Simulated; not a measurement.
A run of the program is set up as follows.

File input.yaml:

```yaml
crystal:
  lattice:
    - [4.1198, 0.0, 0.0]
    - [0.0, 4.1198, 0.0]
    - [0.0, 0.0, 4.1198]
  atoms:
    - { symbol: Fe, position: [0.0, 0.0, 0.0], spin: 3.0 }
    - { symbol: K, position: [0.5, 0.5, 0.5] }
    - { symbol: F, position: [0.0, 0.0, 0.5] }
    - { symbol: F, position: [0.0, 0.5, 0.0] }
    - { symbol: F, position: [0.5, 0.0, 0.0] }
hamiltonian:
  xc: rpbe
  pseudopotentials: { kind: paw }
  dispersion: d4
magnetization:
  spin_polarized: true
kpoints:
  mp_grid: { grid: [5, 5, 5] }
scf:
  occupations: { method: fermi_dirac, width: 0.05 }
output:
  forces: true
  stress: true
  eigenvalues: true
relax:
  f_tol: 0.01
  max_steps: 40
  cell: { stress_tol: 0.05 }
```

Potentials or basis: built-in PAW.

Run with:

```bash
$ dft run input.yaml --threads 2 --pin off --max-ram 5632MiB --backend cpu --events-out ev --progress --plain --runs-dir out
```

(1) Predict the relaxed volume.

(2) Predict the relaxed cell.

(3) Predict the site moments.

(4) Predict the net moment.

## Answers

(1) 14.83 Å³/atom.

(2) a = 4.201 Å, b = 4.201 Å, c = 4.201 Å, α = 90.00°, β = 90.00°, γ = 90.00°.

(3) Fe +3.45; K -0.00; F +0.08 μB.

(4) 4.00 μB per cell.

Caveat: the pressure holds a Pulay correction of +0.4 GPa for the finite cutoff; a cell with one magnetic atom can't hold antiferromagnetic order, which such compounds often take; semilocal functionals often make such compounds metallic where correlation or magnetic order opens a gap, which also shifts bond lengths; pairwise dispersion overbinds metals, which lowers pressure and volume; the PAW data sets come from PBE, with cores solved anew for the run's functional, which leaves a small shift of forces and pressure.

Time and hardware: the RPBE+D4 cell relaxation behind this (5 atoms in its input) took 19 s (wall time) on 2 threads of Arm Neoverse V2, with a peak memory of 0.35 GiB. The host was shared, and the program was a development build.
